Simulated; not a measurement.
The system is IrPt.

```xyz
2
Lattice="1.3924 0.8039 4.4997 -1.3924 0.8039 4.4997 0.0000 -1.6078 4.4997" Properties=species:S:1:pos:R:3 pbc="T T T"
Pt    0.0000    0.0000    6.7495
Ir    0.0000    0.0000    0.0000
```

The cell comes from a database or a generator and needn't be the stable form of this composition.

| Property | Result |
| --- | --- |
| Program | unnamed code |
| Task | relaxation of cell and atoms |
| Functional | HSEsol |
| Potentials or basis | built-in PAW |
| Cutoff | 420 eV (not typed: the program's choice for these potentials) |
| k mesh | 6 × 6 × 6 |
| Occupations | fermi-dirac, width 0.05 eV |
| Spin | no spin polarisation |

At the start: volume 15.11 Å³/atom.

Question: How do energy, volume and symmetry change on relaxing?

Answer: It ends after 5 steps and the volume is 14.22 Å³/atom (-5.9 %); space group R-3m (No. 166, to 0.05 Å).

Step by step:
```tsv
step	energy change (eV)	largest force (eV/Å)	volume (Å³)
1	0.0000	0.0000	30.22
2	-0.1102	0.0000	28.72
3	-0.1136	0.0000	28.44
4	-0.1136	0.0000	28.43
5	-0.1127	0.0000	28.43
```

Final structure:
```cif
data_structure
_symmetry_space_group_name_H-M 'P 1'
_symmetry_Int_Tables_number 1
_cell_length_a 4.6691
_cell_length_b 4.6691
_cell_length_c 4.6691
_cell_angle_alpha 34.041
_cell_angle_beta 34.041
_cell_angle_gamma 34.041
_cell_volume 28.43
loop_
_atom_site_label
_atom_site_type_symbol
_atom_site_fract_x
_atom_site_fract_y
_atom_site_fract_z
_atom_site_occupancy
Pt1 Pt 0.50000 0.50000 0.50000 1
Ir1 Ir 0.00000 0.00000 0.00000 1
```

Caveat: the k mesh is coarse (spacing up to 0.44 Å⁻¹), so the values aren't converged, least of all with exact exchange; the plane-wave basis is chosen anew once the cell has moved, so the energies of steps on either side of that aren't comparable; the PAW data sets come from PBE, with cores solved anew for the run's functional, which leaves a small shift of forces and pressure.

Timing: the HSEsol cell relaxation behind this (2 atoms in its input) needed 67 s (wall time) on one NVIDIA H100 GPU, with 2 threads of AMD EPYC 7R13 (Zen 3). The host was shared, and the program was a development build.
